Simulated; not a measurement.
## Equation of state of YbSn

```xyz
2
Lattice="3.5072 0.0000 0.0000 0.0000 3.5072 0.0000 0.0000 0.0000 4.4000" Properties=species:S:1:pos:R:3 pbc="T T T"
Yb    1.7536    1.7536    2.2000
Sn    0.0000    0.0000    0.0000
```

The cell is COD entry 1541076, as deposited and not checked against the literature; nothing was relaxed.

Semilocal functionals without a Hubbard term describe localised f shells poorly; where the shell is localised, the real material differs.

No spin–orbit coupling, which matters for the heavy atoms here.

All numbers are computed: DFT, PBE, all-electron LAPW, scalar-relativistic; DFT, PBE, PAW with the program's default frozen-core files, scalar-relativistic.

For LAPW: a Γ-centred 12×12×9 k mesh, Fermi–Dirac smearing of 0.08 eV, basis error target 1 meV/atom, no spin polarisation. PAW takes a cutoff of 420 eV at this cell. The runs share mesh, smearing and spin set-up. Plane-wave (PAW) pressures include the program's estimate of the Pulay term.

The cell above is scaled evenly, with fractional coordinates and shape held.

```json
{"V/V(cell)": "0.9405", "V (Å³/atom)": "25.452", "P, LAPW (GPa)": "?", "P, PAW (GPa)": "?", "free energy over the lowest listed, PAW (meV/atom)": "?"}
{"V/V(cell)": "0.9800", "V (Å³/atom)": "26.521", "P, LAPW (GPa)": "1.10", "P, PAW (GPa)": "1.09", "free energy over the lowest listed, PAW (meV/atom)": "2.0"}
{"V/V(cell)": "1.0000", "V (Å³/atom)": "27.062", "P, LAPW (GPa)": "0.13", "P, PAW (GPa)": "0.13", "free energy over the lowest listed, PAW (meV/atom)": "0.0"}
{"V/V(cell)": "1.0200", "V (Å³/atom)": "27.603", "P, LAPW (GPa)": "-0.73", "P, PAW (GPa)": "-0.74", "free energy over the lowest listed, PAW (meV/atom)": "1.1"}
{"V/V(cell)": "1.0600", "V (Å³/atom)": "28.685", "P, LAPW (GPa)": "-2.20", "P, PAW (GPa)": "-2.21", "free energy over the lowest listed, PAW (meV/atom)": "11.2"}
```

Question: Fill in the row V/V(cell) = 0.9405.

Answer: P, LAPW (GPa) = 3.33, P, PAW (GPa) = 3.33, free energy over the lowest listed, PAW (meV/atom) = 16.5.

Question: What do Birch–Murnaghan fits to the pressures give?

Answer: LAPW: V0 = 27.14 Å³/atom, B0 = 45 GPa, B0′ = 4.4; PAW: V0 = 27.14 Å³/atom, B0 = 45 GPa, B0′ = 4.4.

PAW's V0 lies -0.01 % from the all-electron value and its B0 0.0 %. With shape and internal coordinates held, B0 is an upper bound to the relaxed modulus.

Timing: 10 timed runs behind this (inputs of 2 atoms) needed 3.8 to 27 s of wall time each (median 16 s), on one thread (processor not recorded). The program was a development build.
